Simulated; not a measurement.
## TaAl₃, one cell by several methods

```yaml
crystal:
  lattice:
    - [-1.91418, 1.91418, 4.25582]
    - [1.91418, -1.91418, 4.25582]
    - [1.91418, 1.91418, -4.25582]
  atoms:
    - { symbol: Ta, position: [0.50000, 0.50000, 0.00000] }
    - { symbol: Al, position: [0.00000, 0.00000, 0.00000] }
    - { symbol: Al, position: [0.75000, 0.25000, 0.50000] }
    - { symbol: Al, position: [0.25000, 0.75000, 0.50000] }
```

Atom numbers follow the list: Ta1, Al2, Al3, Al4.

The cell comes from COD entry 4312726, which wasn't checked; take it as a given geometry. The listed cell was then made from it by scaling, straining or moving an atom.

Spin–orbit coupling is left out, though it moves levels of the heavy atoms by tenths of an eV or more.

Levels of theory: DFT, LDA, PAW with the program's default frozen-core files, scalar-relativistic; DFT, LDA, all-electron PAW with datasets made for the crystal, scalar-relativistic; DFT, LDA, all-electron LAPW, scalar-relativistic.

For PAW: a Γ-centred 15×15×15 k mesh, Fermi–Dirac smearing of 0.05 eV, cutoff 420 eV, no spin polarisation; the PAW files were made with PBE, and the program remakes their frozen cores for this functional. The crystal-made all-electron datasets (AE datasets) take a cutoff of 260 eV at this cell. LAPW targets a basis error of 1 meV/atom. The runs share mesh, smearing and spin set-up. Plane-wave (PAW) pressures include the program's estimate of the Pulay term.

Stress and pressure are positive in compression.

The change that made this cell: volume scaled by 0.99.

Spin–orbit coupling is left out, which moves gradients at and beside heavy atoms by some per cent and at worst by a factor of two.

In a metal, gradients converge slowly with the k mesh: the values move by tens of per cent from one mesh to another, at times in sign, so only the comparison on one mesh counts.

| quantity | PAW | AE datasets | LAPW |
| --- | --- | --- | --- |
| pressure (GPa) | -3.49 | -3.61 | -3.61 |
| stress xx (GPa) | -3.54 | -3.67 | -3.67 |
| stress zz (GPa) | -3.38 | -3.49 | -3.48 |
| largest principal field gradient Vzz at Ta1 (10²¹ V/m²) | -23.91 | -23.57 | – |
| largest principal field gradient Vzz at Al2 (10²¹ V/m²) | 4.34 | 4.35 | – |
| largest principal field gradient Vzz at Al3 (10²¹ V/m²) | -0.95 | -0.96 | – |

PAW's pressure differs from the LAPW value by +0.12 GPa.

Timing: 3 timed runs behind this (inputs of 4 atoms) took 17 s to 3.2 min of wall time each, on one thread of Arm Neoverse V1. Launch command: `dft run input.yaml --threads 1 --pin off --max-ram 4096MiB --backend cpu --events-out ev --progress --plain --runs-dir out`. The hosts were shared, and the program was a development build.
